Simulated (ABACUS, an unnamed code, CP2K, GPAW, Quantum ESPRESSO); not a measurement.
# The bulk modulus of SiC

**What was measured.** The bulk modulus of SiC (Moissanite 3C) (F-43m) is reported as 228 GPa at 300 K (arxiv:1808.08201). The runs below try to reproduce it.

Symmetry: F-43m, No. 216, cubic system. Conventional cell: a = 4.358 Å, b = 4.358 Å, c = 4.358 Å, α = 90.00°, β = 90.00°, γ = 90.00°. Around Si (site symmetry -43m) lie 4 C at 1.89 Å. C (site symmetry -43m) has 4 Si at 1.89 Å as nearest neighbours.

| rung | level | program and potentials | cutoff (eV) | k mesh | smearing | core time | chip | bulk modulus (GPa) | miss | notes |
| --- | --- | --- | --- | --- | --- | --- | --- | --- | --- | --- |
| GGA | PW91 | ABACUS, PseudoDojo NC SR 0.5 PBE stringent, plane waves | 1116 | 8 × 8 × 8 | fermi-dirac 0.05 | - | Intel Xeon Platinum 8488C Sapphire Rapids | 211.1 | -7.4 % | potentials made for PBE; fit through 4 volumes |
| GGA | PBEsol | Quantum ESPRESSO, GBRV 1.5 PBEsol | 612 | 10 × 10 × 10 | fermi-dirac 0.05 | - | Arm Neoverse V1 | 221.4 | -2.9 % | - |
| GGA | PBEint | GPAW, PAW data sets generated for this functional | 800 | 10 × 10 × 10 | fermi-dirac 0.05 | - | Intel Xeon 6975P-C Granite Rapids | 217.7 | -4.5 % | - |
| GGA | PBEsol | Quantum ESPRESSO, PseudoDojo 0.4.1 SR PBEsol standard | 1116 | 10 × 10 × 10 | fermi-dirac 0.05 | - | AMD EPYC 7R13 Zen 3 | 220.6 | -3.2 % | - |
| GGA + dispersion | AM05+D4 | GPAW, PAW data sets generated for this functional | 800 | 10 × 10 × 10 | fermi-dirac 0.05 | - | Intel Xeon 6975P-C Granite Rapids | 225.0 | -1.3 % | - |
| GGA + dispersion | BLYP+D3(zero damping) | GPAW, PAW data sets generated for this functional | 800 | 10 × 10 × 10 | fermi-dirac 0.05 | - | Arm Neoverse V1 | 207.3 | -9.1 % | - |
| GGA | BLYP | GPAW, PAW data sets generated for this functional | 800 | 10 × 10 × 10 | fermi-dirac 0.05 | - | Arm Neoverse V1 | 199.5 | -12.5 % | - |
| GGA + dispersion | PW91+D3(BJ) | GPAW, PAW data sets generated for this functional | 800 | 10 × 10 × 10 | fermi-dirac 0.05 | - | Arm Neoverse V1 | 219.0 | -3.9 % | - |
| GGA | PBE | unnamed code, all-electron LAPW, scalar-relativistic | - | 10 × 10 × 10 | fermi-dirac 0.05 | 80 s | AMD EPYC 7R43 Zen 3 | 212.2 | -6.9 % | - |
| GGA + dispersion | revPBE+D3(BJ) | GPAW, the program's PAW data sets (release 1.2.1) made for this functional | 800 | 10 × 10 × 10 | fermi-dirac 0.05 | - | Arm Neoverse V1 | 224.3 | -1.6 % | - |
| GGA + dispersion | PBE+D3(BJ) | Quantum ESPRESSO, SSSP 1.3 efficiency PBE | 748 | 10 × 10 × 10 | fermi-dirac 0.025 | - | Arm Neoverse V1 | 221.1 | -3.0 % | - |
| GGA + dispersion | RPBE+D4 | GPAW, the program's PAW data sets (release 1.2.1) made for this functional | 800 | 10 × 10 × 10 | fermi-dirac 0.05 | - | Arm Neoverse V1 | 221.7 | -2.8 % | - |
| LDA | LDA | ABACUS, GBRV ultrasoft 1.5 LDA, plane waves | 544 | 8 × 8 × 8 | fermi-dirac 0.05 | - | Intel Xeon Platinum 8259CL Skylake/Cascade Lake | 228.8 | +0.4 % | fit through 4 volumes |
| GGA | PBE | GPAW, PAW data sets generated for this functional | 800 | 10 × 10 × 10 | fermi-dirac 0.05 | - | Arm Neoverse N1 | 211.9 | -7.1 % | - |
| GGA | PBE | CP2K, POTENTIAL_UZH Si GTH-PBE-q4, C GTH-PBE-q4; TZVP-MOLOPT-PBE-GTH basis | - | 10 × 10 × 10 | fermi-dirac 0.05 | - | Arm Neoverse V1 | 211.2 | -7.4 % | atomic basis |

Times are single runs on shared hosts, so they are rough; meshes, cutoffs and the tasks' sizes weigh on the time. Task: equation of state. All rows: no spin polarisation. Smearing widths are in eV. The cell comes from a database and isn't always the measured one. Meshes differ between rows, which moves values too. Meshes are those of the run's cell of 2 atoms unless a note names another. Misses use the values as printed. Runs on faulty files, with rough fits or with known faults for this quantity aren't shown. No row holds spin-orbit coupling.

By rung: LDA 228.8; GGA 199.5 to 221.4; GGA + dispersion 207.3 to 225.0; GGA in atomic bases 211.2 (GPa). Measured: 228 GPa at 300 K (arxiv:1808.08201). Closest, coarse meshes and atomic bases left aside, is LDA (+0.4 %), and PBE misses by -7.1 % to -6.9 % on plain settings. The runs are for a static lattice, while measurements hold temperature and zero-point motion.

The version of Quantum ESPRESSO was 7.5.
